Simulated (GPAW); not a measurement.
ZnCdSe2: phonons with PBE

The system is ZnCdSe2.

```
Cd Se Zn
1.0
     4.15045    0.00000    0.00000
     0.00000    4.15045    0.00000
     0.00000    0.00000    5.96197
Cd Se Zn
1 2 1
Cartesian
  0.0000 0.0000 0.0000
  2.0752 0.0000 1.6331
  0.0000 2.0752 4.3289
  2.0752 2.0752 2.9810
```

The cell comes from a database or a generator and needn't be the stable form of this composition.

| Property | Result |
| --- | --- |
| Program | GPAW 26.7.0 |
| Task | phonons |
| Functional | PBE |
| Potentials or basis | GPAW PAW data sets (gpaw-data 1.2.1) |
| Cutoff | 510 eV |
| Basis | pw |
| k mesh | 5 × 5 × 3 |
| Occupations | fermi-dirac, width 0.05 eV |
| Spin | no spin polarisation |
| Maxiter | 150 |
| Convergence | density=1e-06 eigenstates=1e-09 |
| Supercell | 1 × 1 × 1 |
| Supercell k mesh | 5 × 5 × 3 |
| Displacement | 0.02 |
| Relaxed first | cell |
| Ecut relax | 600 |

* Relaxed volume: 26.42 Å³/atom
* Relaxed cell: a = 4.198 Å, b = 4.198 Å, c = 5.997 Å, α = 90.00°, β = 90.00°, γ = 90.00°
* Space group after relaxing (to 0.05 Å): P-4m2 (No. 115)
* Pressure after relaxing: 0.0 GPa
* Band gap on the k mesh: 0.71 eV, direct
* Highest phonon frequency at Γ, LO-TO splitting left out: 188 cm⁻¹

Forces on the atoms (eV/Å):
```
Cd   0.000  0.000  0.000
Se   0.000  0.000 -0.002
Se   0.000  0.000  0.002
Zn   0.000  0.000  0.000
```

Final structure:
```yaml
crystal:
  lattice:
    - [4.19839, 0.00000, 0.00000]
    - [0.00000, 4.19839, 0.00000]
    - [0.00000, 0.00000, 5.99660]
  atoms:
    - { symbol: Cd, position: [0.00000, 0.00000, 0.00000] }
    - { symbol: Se, position: [0.50000, 0.00000, 0.27275] }
    - { symbol: Se, position: [0.00000, 0.50000, 0.72725] }
    - { symbol: Zn, position: [0.50000, 0.50000, 0.50000] }
```

Levels at points of the mesh, in eV from the valence-band top:
```
           k point  band 14  band 15  band 16  band 17  band 18  band 19  band 20  band 21  band 22  band 23
(0.00, 0.00, 0.00)    -1.94    -1.94    -0.13     0.00     0.00     0.71     3.22     3.54     5.87     5.87
```

Phonon frequencies in cm⁻¹ (negative: imaginary):
| q point | frequencies |
| --- | --- |
| (0.000, 0.000, 0.000) | 0 0 0 53 53 155 168 168 174 185 188 188 |

Run time: 11 min on 1 thread of AMD EPYC 7R43 64-Core Processor (Zen 3), with other jobs on the host, peak memory 0.57 GiB.

Caveat: the cutoff is short for stress and forces, so pressures can be off by a GPa or more; the LO-TO splitting is left out. PBE gaps usually lie below the measured ones, often by a third to a half.
